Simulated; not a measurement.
## AlP: the effect of target pressure

AlP:

```xyz
2
Lattice="0.0000 2.7255 2.7255 2.7255 0.0000 2.7255 2.7255 2.7255 0.0000" Properties=species:S:1:pos:R:3 pbc="T T T"
P     4.0882    4.0882    4.0882
Al    0.0000    0.0000    0.0000
```

Alike in all runs:

```yaml
Program: an electronic-structure code
Task: relaxation of cell and atoms
Functional: PBEsol
Potentials_or_basis: all-electron LAPW, scalar-relativistic
Basis_error_allowed: 0.001 eV/atom
k_mesh: 8 × 8 × 8
Occupations: fermi-dirac, width 0.05 eV
Spin: no spin polarisation
```

Each run relaxes the cell or the atoms first.

```tsv
target pressure	relaxed volume (Å³/atom)	gap on the mesh (eV)
0 GPa	20.45	1.45
5 GPa	19.41	1.35
10 GPa	18.60	1.25
20 GPa	17.34	1.08
30 GPa	?	?
```

Q: What does the run with target pressure 30 GPa give?

A: Relaxed volume 16.38 Å³/atom; gap on the mesh 0.93 eV.

Worked out: In Murnaghan's law V^(-B') rises as a straight line in P. The other rows fit best with B' = 3.8, V0 = 20.45 Å³/atom and B0 = 87 GPa, which gives 16.41 Å³/atom at 30 GPa, against the run's 16.38. A straight line through the other rows of the gap on the mesh, of slope -0.0185 eV per GPa, extrapolates to 0.89 eV, against the run's 0.93.

Caveats: the volume moved by over 15 % (some runs).

A k mesh can miss the band edges.

Cost: 5 timed runs behind this (PBEsol cell relaxation; inputs of 2 atoms) took 20 to 30 s of wall time each (median 24 s), on one thread of Arm Neoverse N1. Launch command: `dft run input.yaml --threads 1 --pin off --max-ram 3072MiB --backend cpu --events-out ev --progress --plain --runs-dir out`. The hosts were shared, and the program was a development build.
